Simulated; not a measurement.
The system is MnAu.

```
Au Mn
1.0
     3.20776    0.00000    0.00000
     0.00000    3.20776    0.00000
     0.00000    0.00000    3.20776
Au Mn
1 1
Direct
  0.00000 0.00000 0.00000
  0.50000 0.50000 0.50000
```

The cell comes from a database or a generator and needn't be the stable form of this composition.

Base run:

| Quantity | Value |
| --- | --- |
| Program | unnamed code |
| Functional | PBE |
| Potentials or basis | built-in PAW |
| Cutoff | 420 eV (not typed: the program's choice for these potentials) |
| k mesh | 7 × 7 × 7 |
| Occupations | fermi-dirac, width 0.05 eV |
| Spin | collinear spin, ferromagnetic start |
| Starting moments | [0.0, 3.0] μB |
| Fixed moment | 3 μB |

Its results: pressure -6.6 GPa; site moments Au -0.05; Mn +3.13 μB.

Question: The run is repeated on the same cell with these changes: fixed moment from 3 μB to 4 μB; moments at the start from [0.0, 3.0] to [0.0, 4.0]. What comes out?

Answer: Pressure -0.3 GPa; site moments Au +0.08; Mn +3.85 μB.

Caveats: the total moment is fixed, so each spin has its own Fermi level; the thresholds are loose for stress.

Cost: of two timed runs behind this (PBE single point; inputs of 2 atoms), the shorter needed 1.6 s of wall time and the longer 2.4 s, on 2 threads of Arm Neoverse V1. The hosts were shared, so the times are rough. The program was a development build.
